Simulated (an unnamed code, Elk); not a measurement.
# As: levels with and without spin–orbit coupling

```xyz
2
Lattice="1.8797 1.0853 3.4858 -1.8797 1.0853 3.4858 0.0000 -2.1705 3.4858" Properties=species:S:1:pos:R:3 pbc="T T T"
As    0.0000    0.0000    2.3795
As    0.0000    0.0000    8.0779
```

Atom numbers follow the list: As1, As2.

The cell is a measured one (Crystallography Open Database entry 9009651); the temperature and pressure of the measurement aren't taken into account, and nothing was relaxed.

Methods: DFT, PBE, all-electron APW+lo, Dirac cores, scalar-relativistic bands (Elk 11.2.3 with local patches); DFT, PBE, all-electron APW+lo, Dirac cores, scalar-relativistic bands with second-variational spin-orbit coupling (Elk 11.2.3 with local patches).

The runs use a Γ-centred 9×9×9 k mesh, Fermi–Dirac smearing of 0.0272 eV, R·Kmax = 8 on the mean sphere radius, lmax = 10, no spin polarisation; the unnamed code's LAPW agrees with Elk's plain run of this crystal in finding no gap (where the two part, Elk's levels and gaps are left out).

Levels between -8 and 5 eV, each run counted from its own valence-band top where it has a gap, else its Fermi level. Scalar levels are listed once for both spins; with the coupling every spinor state is counted. Levels near the edges of the range can cross them.

(1) At Γ (0.000, 0.000, 0.000) the scalar-relativistic levels are -5.78, -2.54, -2.02 (×2), 1.77, 2.96 (×2). What are they with spin–orbit coupling?

(2) At H0 (0.500, -0.231, 0.231) the scalar-relativistic levels are -5.92, -5.48, -1.33, 1.18. What are they with spin–orbit coupling?

## Answers

(1) -5.77 (×2), -2.59 (×2), -2.08 (×2), -1.89 (×2), 1.75 (×2), 2.86 (×2), 3.09 (×2).

(2) -5.92 (×2), -5.47 (×2), -1.32 (×2), 1.18 (×2).

Wall-clock times with 2 atoms in the input: unnamed code, 65 s, on one thread (processor not recorded). The unnamed code was a development build.
